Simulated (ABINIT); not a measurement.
# MoPt (P-6m2) in ABINIT: notebook, part 2 of 2

ABINIT 10.8.3 (patched build). The steps go on from the part before.

## (3) Relaxation of cell and atoms, PBE+D3

File run.py:

```python
import json, os
import numpy as np
from ase.constraints import FixSymmetry
from ase.optimize import LBFGS
from ase.filters import FrechetCellFilter
from ase.units import GPa
from ase.calculators.mixing import SumCalculator
from dftd3.ase import DFTD3
from ase.calculators.abinit import Abinit, AbinitProfile
from ase import Atoms

atoms = Atoms(['Pt', 'Mo'],
              cell=[[2.8214747274, 0.0, 0.0], [-1.4107373637, 2.44346879, 0.0], [0.0, 0.0, 4.527088]],
              scaled_positions=[[0.3333333333, 0.6666666667, 0.5], [0.6666666667, 0.3333333333, 0.0]],
              pbc=True)

profile = AbinitProfile(command='abinit', pp_paths=[os.path.abspath('pseudos')])
params = dict(
    pps='pawxml', xc='PBE',
    chksymtnons=0,
    tolsym=1e-05,
    ecut=435.3822,
    pawecutdg=870.7644,
    pawxcdev=0,
    pawovlp=-1,
    kptopt=1,
    ngkpt=[11, 11, 6],
    nshiftk=1,
    shiftk=[0.0, 0.0, 0.0],
    ixc=11,
    nband=16,
    occopt=3,
    tsmear=0.05,
    nstep=100,
    tolvrs=1e-09,
    prtwf=0,
    prtden=0,
    ecutsm=0.5,
)

atoms.calc = SumCalculator([Abinit(profile=profile, directory='run', **params), DFTD3(method='pbe', damping='d3zero')])
atoms.set_constraint(FixSymmetry(atoms, symprec=1e-4))
opt = LBFGS(FrechetCellFilter(atoms), trajectory='opt.traj')
converged = opt.run(fmax=0.05, steps=30)
print('converged', converged)
print('cell (A)', np.round(atoms.cell[:], 5).tolist())
energy = atoms.get_potential_energy()
forces = atoms.get_forces()
stress = atoms.get_stress()
print(f'energy {energy:.6f} eV')
print('forces (eV/A)')
print(np.round(forces, 5))
print('stress (GPa, Voigt, tension positive)', np.round(stress / GPa, 4))
json.dump(dict(energy=energy, forces=forces.tolist(), stress=stress.tolist(), cell=atoms.cell.tolist(), frac=atoms.get_scaled_positions(wrap=False).tolist()), open('results.json', 'w'))
```

Potentials or basis: JTH PAW PBE v2.0.

The run is started by

```bash
> python run.py
```

Output:

```text
Step          Energy          fmax
LBFGS:    0    -2610.248066        0.895072
LBFGS:    1    -2610.270944        0.431151
LBFGS:    2    -2610.278660        0.083229
LBFGS:    3    -2610.277687        0.050769
LBFGS:    4    -2610.278811        0.015181
converged True
cell (A) [[2.78629, -0.0, -0.0], [-1.39314, 2.413, -0.0], [0.0, 0.0, 4.48833]]
energy -2610.278811 eV
forces (eV/A)
[[0. 0. 0.]
 [0. 0. 0.]]
stress (GPa, Voigt, tension positive) [ 0.1612  0.1612 -0.0076  0.      0.      0.    ]
```

abinit.in:

```text
chksymtnons 0
ecut 435.3822 eV
ecutsm 0.5
ixc 11
kptopt 1
natom 2
nband 16
ngkpt
11 11 6
nshiftk 1
nsppol 1
nstep 100
occopt 3
pawecutdg 870.7644 eV
pawovlp -1
pawxcdev 0
prtden 0
prtwf 0
shiftk
0.0 0.0 0.0
tolsym 1e-05
tolvrs 1e-09
tsmear 0.05 eV
#Definition of the unit cell
acell
1.00000000000000 1.00000000000000 1.00000000000000 Angstrom
rprim
2.78628753339236 -0.00000000000000 -0.00000000000000
-1.39314376669618 2.41299578616567 -0.00000000000000
0.00000000000000 0.00000000000000 4.48832891156908
chkprim 0 # Allow non-primitive cells
#Definition of the atom types
ntypat 2
znucl 42 78
#Enumerate different atomic species
typat
 2 1
pseudos "./pseudos/Mo.GGA_PBE-JTH.xml,
./pseudos/Pt.GGA_PBE-JTH.xml"
#Definition of the atoms
xcart
-0.00000000026327 3.03993411925312 4.24085620277066
2.63266017270937 1.51996705970256 -0.00000000000000
chkexit 1 # abinit.exit file in the running directory terminates after the current SCF
```

abinit.abo:

```text
.Version 10.8.3 of ABINIT
 Symmetries : space group P-6 m 2 (#187); Bravais hP (primitive hexag.)
================================================================================
 Values of the parameters that define the memory need of the present run
     intxc =       0    ionmov =       0      iscf =      17    lmnmax =      18
     lnmax =       6     mgfft =      32  mpssoang =       3    mqgrid =    3001
     natom =       2  nloc_mem =       2    nspden =       1   nspinor =       1
    nsppol =       1      nsym =      12    n1xccc =       1    ntypat =       2
    occopt =       3   xclevel =       2
       mpw =         633          nfft =       12800          nkpt =          64
 PAW method is used; the additional fine FFT grid is defined by:
   mgfftf=        45    nfftf =     40500
================================================================================
================================================================================

--------------------------------------------------------------------------------
------------- Echo of variables that govern the present computation ------------
--------------------------------------------------------------------------------
 -outvars: echo values of preprocessed input variables --------
            acell      1.8897261259E+00  1.8897261259E+00  1.8897261259E+00 Bohr
              amu      9.59400000E+01  1.95080000E+02
          chkexit           1
          chkprim           0
      chksymtnons           0
             ecut      1.60000007E+01 Hartree
           ecutsm      5.00000000E-01 Hartree
                       outvar_i_n : Printing only first  50 k-points.
              ixc          11
                       outvar_i_n : Printing only first  50 k-points.
         kptrlatt       11    0    0      0   11    0      0    0    6
          kptrlen      5.08902744E+01
            natom           2
            nband          16
            ngfft          20      20      32
          ngfftdg          30      30      45
             nkpt          64
            nstep         100
             nsym          12
           ntypat           2
                       prtocc : prtvol=0, do not print more k-points.
           occopt           3
        pawecutdg      3.20000015E+01 Hartree
          pawovlp     -1.0000000000E+00
         pawxcdev           0
           prtden           0
            prtwf           0
            rprim      2.7862875334E+00 -0.0000000000E+00 -0.0000000000E+00
                      -1.3931437667E+00  2.4129957862E+00 -0.0000000000E+00
                       0.0000000000E+00  0.0000000000E+00  4.4883289116E+00
          spgroup         187
           tolvrs      1.00000000E-09
           tsmear      1.83746611E-03 Hartree
            typat      2  1
           useylm           1
                       outvars : Printing only first  50 k-points.
           xangst     -1.3931639471E-10  1.6086638575E+00  2.2441644557E+00
                       1.3931437666E+00  8.0433192874E-01 -8.4142221526E-11
            xcart     -2.6326983085E-10  3.0399341193E+00  4.2408562028E+00
                       2.6326601728E+00  1.5199670596E+00 -1.5900575431E-10
             xred      3.3333333329E-01  6.6666666668E-01  4.9999999998E-01
[... 146 lines left out ...]
    1     -0.00000000000000    -0.00000000000000    -0.00000000000000
    2     -0.00000000000000     0.00000000000000    -0.00000000000000
 frms,max,avg= 2.6635025E-31 4.6133216E-31   0.000E+00  0.000E+00  0.000E+00 h/b

 cartesian forces (eV/Angstrom) at end:
    1     -0.00000000000000    -0.00000000000000    -0.00000000000000
    2     -0.00000000000000     0.00000000000000    -0.00000000000000
 frms,max,avg= 1.3696281E-29 2.3722654E-29   0.000E+00  0.000E+00  0.000E+00 e/A
 length scales=  1.889726125908  1.889726125908  1.889726125908 bohr
              =  1.000000000000  1.000000000000  1.000000000000 angstroms
 Fermi (or HOMO) energy (hartree) =   0.44228   Average Vxc (hartree)=  -0.46523
 Eigenvalues (hartree) for nkpt=  64  k points:
 kpt#   1, nband= 16, wtk=  0.00138, kpt=  0.0000  0.0000  0.0000 (reduced coord)
  -1.80614   -0.85779   -0.82851   -0.82851    0.09257    0.20063    0.29823    0.29823
   0.34645    0.35230    0.35230    0.41478    0.41478    0.45150    0.52278    0.52278
      occupation numbers for kpt#   1
   2.00000    2.00000    2.00000    2.00000    2.00000    2.00000    2.00000    2.00000
   2.00000    2.00000    2.00000    2.00000    2.00000    0.01319    0.00000    0.00000
 prteigrs : prtvol=0 or 1, do not print more k-points.

--- !EnergyTerms
iteration_state     : {dtset: 1, }
comment             : Components of total free energy in Hartree
kinetic             :  1.75863058503147E+01
hartree             :  1.31926025749650E+01
xc                  : -6.77485515384871E+00
Ewald energy        : -9.00302836367806E+01
psp_core            :  7.02412862418453E+00
local_psp           : -4.80819803597986E+01
PAW spherical_terms :  1.12062123565504E+01
internal            : -9.58778697444133E+01
'-kT*entropy'       : -3.80676869360134E-04
total_energy        : -9.58782504212827E+01
total_energy_eV     : -2.60898010480241E+03
...

--- !EnergyTermsDC
iteration_state     : {dtset: 1, }
comment             : '"Double-counting" decomposition of free energy'
band_energy         : -3.82596051017958E+00
Ewald energy        : -9.00302836367806E+01
psp_core            :  7.02412862418453E+00
xc_dc               : -1.15435978746729E+01
PAW spherical_terms :  2.49785957727672E+00
internal            : -9.58778538201719E+01
'-kT*entropy'       : -3.80676869360134E-04
total_energy_dc     : -9.58782344970412E+01
total_energy_dc_eV  : -2.60897967148173E+03
...

--- !EnergyTermsWithPAWCore
iteration_state     : {dtset: 1, }
comment             : 'Components of total free energy, including PAW core contributions'
Total energy        : -2.24627710031612E+04
Total energy DC     : -2.24627709872369E+04
Total energy (eV)   : -6.11243137922041E+05
Total energy DC (eV): -6.11243137488720E+05
...

 Cartesian components of stress tensor (hartree/bohr^3)
  sigma(1 1)= -2.66082259E-04  sigma(3 2)=  0.00000000E+00
  sigma(2 2)= -2.66082259E-04  sigma(3 1)=  0.00000000E+00
  sigma(3 3)= -2.84884491E-04  sigma(2 1)=  0.00000000E+00

-Cartesian components of stress tensor (GPa)         [Pressure=  8.0128E+00 GPa]
- sigma(1 1)= -7.82841035E+00  sigma(3 2)=  0.00000000E+00
- sigma(2 2)= -7.82841035E+00  sigma(3 1)=  0.00000000E+00
- sigma(3 3)= -8.38159110E+00  sigma(2 1)=  0.00000000E+00

== END DATASET(S) ==============================================================
================================================================================

 -outvars: echo values of variables after computation  --------
            acell      1.8897261259E+00  1.8897261259E+00  1.8897261259E+00 Bohr
           etotal     -9.5878234497E+01
            fcart     -0.0000000000E+00 -4.6133216447E-31 -0.0000000000E+00
                      -0.0000000000E+00  4.6133216447E-31 -0.0000000000E+00
            rprim      2.7862875334E+00 -0.0000000000E+00 -0.0000000000E+00
                      -1.3931437667E+00  2.4129957862E+00 -0.0000000000E+00
                       0.0000000000E+00  0.0000000000E+00  4.4883289116E+00
           strten     -2.6608225942E-04 -2.6608225942E-04 -2.8488449103E-04
                       0.0000000000E+00  0.0000000000E+00  0.0000000000E+00
           xangst     -1.3931639471E-10  1.6086638575E+00  2.2441644557E+00
                       1.3931437666E+00  8.0433192874E-01 -8.4142221526E-11
             xred      3.3333333329E-01  6.6666666668E-01  4.9999999998E-01
                       6.6666666662E-01  3.3333333334E-01 -1.8746892927E-11
 Calculation completed.
```

What came out:

```yaml
Free_energy: -2610.2784 eV
Relaxed_volume: 15.09 Å³/atom
Relaxed_cell: a = 2.786 Å, b = 2.786 Å, c = 4.488 Å, α = 90.00°, β = 90.00°, γ = 120.00°
Space_group_after_relaxing_to_0.05_Å: P-6m2 (No. 187)
Energy_gained_by_relaxing: 15.4 meV/atom
Ionic_steps: 5
Pressure_after_relaxing: -0.1 GPa
Band_gap_on_the_k_mesh: none (metal or under the smearing width)
Valence_electrons_inside_the_program's_atomic_spheres: Pt 8.73; Mo 11.30
Dispersion_energy_per_atom: -0.649 eV
```

Step by step:
```csv
step,energy change (eV),largest force (eV/Å),pressure (GPa),volume (Å³)
1,0.0000,0.0000,-8.99,31.21
2,-0.0229,0.0000,-4.19,30.63
3,-0.0306,0.0000,0.23,30.15
4,-0.0296,0.0000,0.03,30.16
5,-0.0307,0.0000,-0.10,30.18
```

Final structure:
```
CELL_PARAMETERS angstrom
2.78629 0.00000 0.00000
-1.39314 2.41300 0.00000
0.00000 0.00000 4.48833
ATOMIC_POSITIONS crystal
Pt 0.33333 0.66667 0.50000
Mo 0.66667 0.33333 0.00000
```

Levels at points of the mesh, in eV from the Fermi level:
```tsv
k point	band 8	band 9	band 10	band 11	band 12	band 13	band 14	band 15	band 16
(0.00, 0.00, 0.00)	-3.92	-2.61	-2.45	-2.45	-0.75	-0.75	0.25	2.19	2.19
(0.00, 0.00, 0.50)	-4.06	-4.06	-2.75	-2.75	-2.21	0.05	0.05	2.10	2.10
```

Caveat: the log and the count of SCF iterations are those of the last ABINIT call alone; pairwise dispersion overbinds metals, which lowers pressure and volume.

## (4) Relaxation of cell and atoms, PBE+D3(BJ)

run.py: that of step 3 with these lines changed.

```diff
@@ -40,3 +40,3 @@
 
-atoms.calc = SumCalculator([Abinit(profile=profile, directory='run', **params), DFTD3(method='pbe', damping='d3zero')])
+atoms.calc = SumCalculator([Abinit(profile=profile, directory='run', **params), DFTD3(method='pbe', damping='d3bj')])
 atoms.set_constraint(FixSymmetry(atoms, symprec=1e-4))
```

The run is started by

```bash
> python run.py
```

It converged, with:

- Free energy: -2610.4975 eV
- Relaxed volume: 15.07 Å³/atom
- Relaxed cell: a = 2.784 Å, b = 2.784 Å, c = 4.490 Å, α = 90.00°, β = 90.00°, γ = 120.00°
- Space group after relaxing (to 0.05 Å): P-6m2 (No. 187)
- Energy gained by relaxing: 16.4 meV/atom
- Ionic steps: 5
- Pressure after relaxing: -0.1 GPa
- Band gap on the k mesh: none (metal or under the smearing width)
- Valence electrons inside the program's atomic spheres: Pt 8.74; Mo 11.30
- Dispersion energy per atom: -0.760 eV

Stress tensor (GPa, compression positive):
```
-0.15  0.00  0.00
 0.00 -0.15  0.00
 0.00  0.00  0.00
```

Step by step:
```csv
step,energy change (eV),largest force (eV/Å),pressure (GPa),volume (Å³)
1,0.0000,0.0000,-9.28,31.21
2,-0.0258,0.0000,-4.32,30.61
3,-0.0316,0.0000,0.26,30.11
4,-0.0326,0.0000,0.05,30.13
5,-0.0328,0.0000,-0.10,30.15
```

Final structure:
```
CELL_PARAMETERS angstrom
2.78420 0.00000 0.00000
-1.39210 2.41119 0.00000
0.00000 0.00000 4.49038
ATOMIC_POSITIONS crystal
Pt 0.33333 0.66667 0.50000
Mo 0.66667 0.33333 0.00000
```

Levels at points of the mesh, in eV from the Fermi level:
| k point | band 9 | band 10 | band 11 | band 12 | band 13 | band 14 | band 15 | band 16 |
| --- | --- | --- | --- | --- | --- | --- | --- | --- |
| (0.00, 0.00, 0.00) | -2.62 | -2.44 | -2.44 | -0.75 | -0.75 | 0.24 | 2.20 | 2.20 |
| (0.00, 0.00, 0.50) | -4.06 | -2.75 | -2.75 | -2.22 | 0.05 | 0.05 | 2.11 | 2.11 |

Caveat: the log and the count of SCF iterations are those of the last ABINIT call alone; pairwise dispersion overbinds metals, which lowers pressure and volume.

## (5) Relaxation of cell and atoms, PBE+D4

run.py: that of step 4 with these lines changed.

```diff
@@ -7,3 +7,3 @@
 from ase.calculators.mixing import SumCalculator
-from dftd3.ase import DFTD3
+from dftd4.ase import DFTD4
 from ase.calculators.abinit import Abinit, AbinitProfile
@@ -40,3 +40,3 @@
 
-atoms.calc = SumCalculator([Abinit(profile=profile, directory='run', **params), DFTD3(method='pbe', damping='d3bj')])
+atoms.calc = SumCalculator([Abinit(profile=profile, directory='run', **params), DFTD4(method='pbe')])
 atoms.set_constraint(FixSymmetry(atoms, symprec=1e-4))
```

The run is started by

```bash
> python run.py
```

Results (log left out):

```
Free energy                                           : -2610.3960 eV
Relaxed volume                                        : 15.14 Å³/atom
Relaxed cell                                          : a = 2.789 Å, b = 2.789 Å, c = 4.495 Å, α = 90.00°, β = 90.00°, γ = 120.00°
Space group after relaxing (to 0.05 Å)                : P-6m2 (No. 187)
Energy gained by relaxing                             : 11.7 meV/atom
Ionic steps                                           : 5
Pressure after relaxing                               : -0.1 GPa
Band gap on the k mesh                                : none (metal or under the smearing width)
Valence electrons inside the program's atomic spheres : Pt 8.73; Mo 11.28
Dispersion energy per atom                            : -0.706 eV
```

Stress tensor (GPa, compression positive):
```
-0.10  0.00  0.00
 0.00 -0.10  0.00
 0.00  0.00 -0.01
```

The path:
| step | energy change (eV) | largest force (eV/Å) | pressure (GPa) | volume (Å³) |
| --- | --- | --- | --- | --- |
| 1 | 0.0000 | 0.0000 | -8.06 | 31.21 |
| 2 | -0.0181 | 0.0000 | -3.72 | 30.69 |
| 3 | -0.0243 | 0.0000 | 0.20 | 30.26 |
| 4 | -0.0241 | 0.0000 | 0.05 | 30.27 |
| 5 | -0.0234 | 0.0000 | -0.07 | 30.28 |

Final structure:
```
Pt Mo
1.0
     2.78910    0.00000    0.00000
    -1.39455    2.41543    0.00000
     0.00000    0.00000    4.49529
Pt Mo
1 1
Direct
  0.33333 0.66667 0.50000
  0.66667 0.33333 0.00000
```

Levels at points of the mesh, in eV from the Fermi level:
```csv
k point,band 10,band 11,band 12,band 13,band 14,band 15
"(0.00, 0.00, 0.00)",-2.43,-2.43,-0.74,-0.74,0.25,2.18
"(0.00, 0.00, 0.50)",-2.74,-2.74,-2.20,0.05,0.05,2.10
```

Caveat: the log and the count of SCF iterations are those of the last ABINIT call alone; pairwise dispersion overbinds metals, which lowers pressure and volume.

## (6) For comparison

An earlier run on the cell as given: functional PBE; potentials or basis JTH PAW PBE v2.0; cutoff 435 eV; k mesh 11 × 11 × 6; occupations fermi-dirac, width 0.05 eV; no spin polarisation.

- Pressure: -1.5 GPa
- Band gap on the k mesh: none (metal or under the smearing width)
- Valence electrons inside the program's atomic spheres: Pt 8.69; Mo 11.25

## (7) Summary

| task | level | cell | cutoff smearing ecutsm (Ha) | optimiser | force threshold (eV/Å) | dispersion computed by | gap on the mesh (eV) | pressure (GPa) | relaxed volume (Å³/atom) |
| --- | --- | --- | --- | --- | --- | --- | --- | --- | --- |
| relaxation of cell and atoms | PBE | relaxed | 0.5 | LBFGS | 0.05 | - | none | 0.1 | 15.51 |
| relaxation of cell and atoms | PBE+D3 | relaxed | 0.5 | LBFGS | 0.05 | simple-dftd3 1.7.0 | none | -0.1 | 15.09 |
| relaxation of cell and atoms | PBE+D3(BJ) | relaxed | 0.5 | LBFGS | 0.05 | simple-dftd3 1.7.0 | none | -0.1 | 15.07 |
| relaxation of cell and atoms | PBE+D4 | relaxed | 0.5 | LBFGS | 0.05 | dftd4 4.3.1 | none | -0.1 | 15.14 |
| single point | PBE | as given | - | - | - | - | none | -1.5 | - |

Alike in all rows: potentials or basis JTH PAW PBE v2.0; no spin polarisation; k mesh 11 × 11 × 6; cutoff (eV) 435; smearing fermi-dirac 0.05 eV.

Caveats: pairwise dispersion overbinds metals, which lowers pressure and volume (some runs).

Absolute energies hang on the potentials; compare differences alone.
